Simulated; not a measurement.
**Yb$_{2}$Sn: single run**

Launch command:

```bash
dft run input.yaml --threads 1 --pin off --max-ram 2560MiB --backend cpu --events-out ev --progress --plain --runs-dir out
```

Input:

```yaml
crystal:
  lattice:
    - [2.678616, 4.639496, 0.0]
    - [-2.678616, 4.639496, 0.0]
    - [0.0, 0.0, 7.044894]
  atoms:
    - { symbol: Yb, position: [0.0, 0.0, 0.0] }
    - { symbol: Yb, position: [0.0, 0.0, 0.5] }
    - { symbol: Yb, position: [0.3333, 0.3334, 0.75] }
    - { symbol: Yb, position: [0.6666, 0.6667, 0.25] }
    - { symbol: Sn, position: [0.3333, 0.3334, 0.25] }
    - { symbol: Sn, position: [0.6666, 0.6667, 0.75] }
  symmetry: { tolerance: 0.0003 }
kpoints:
  mp_grid: { grid: [4, 4, 3], shift: [0, 0, 0] }
magnetization:
  spin_polarized: false
scf:
  occupations: { method: tetrahedron }
  max_iter: 60
hamiltonian:
  pseudopotentials: { kind: paw }
  xc: lda
  hubbard: { sites: [{ species: Yb, l: g, u_eff: 30.0 }] }
basis:
  ecutwfc: 420
output:
  forces: true
  stress: true
  eigenvalues: true
```

Origin of the cell: a database entry, scaled a little.

Output:

```
Error: YAML parse error: error: line 24 column 12: hamiltonian.hubbard: unknown variant `g`, expected one of `s`, `p`, `d`, `f`
  --> <input>:24:12
   |
22 |   pseudopotentials: { kind: paw }
23 |   xc: lda
24 |   hubbard: { sites: [{ species: Yb, l: g, u_eff: 30.0 }] }
   |            ^ hamiltonian.hubbard: unknown variant `g`, expected one of `s`, `p`, `d`, `f`
25 | basis:
26 |   ecutwfc: 420
   |
```

What is wrong with this input?

It holds a U on a shell that isn't there: `hamiltonian.hubbard` typed as { sites: [{ species: Yb, l: g, u_eff: 30.0 }] }. The input was rejected before any iteration.

Cost: the run behind this (6 atoms in its input) lasted 0.01 s of wall time on one thread of AMD EPYC 9R45 (Zen 5). The host was shared with other jobs. The program was a development build.
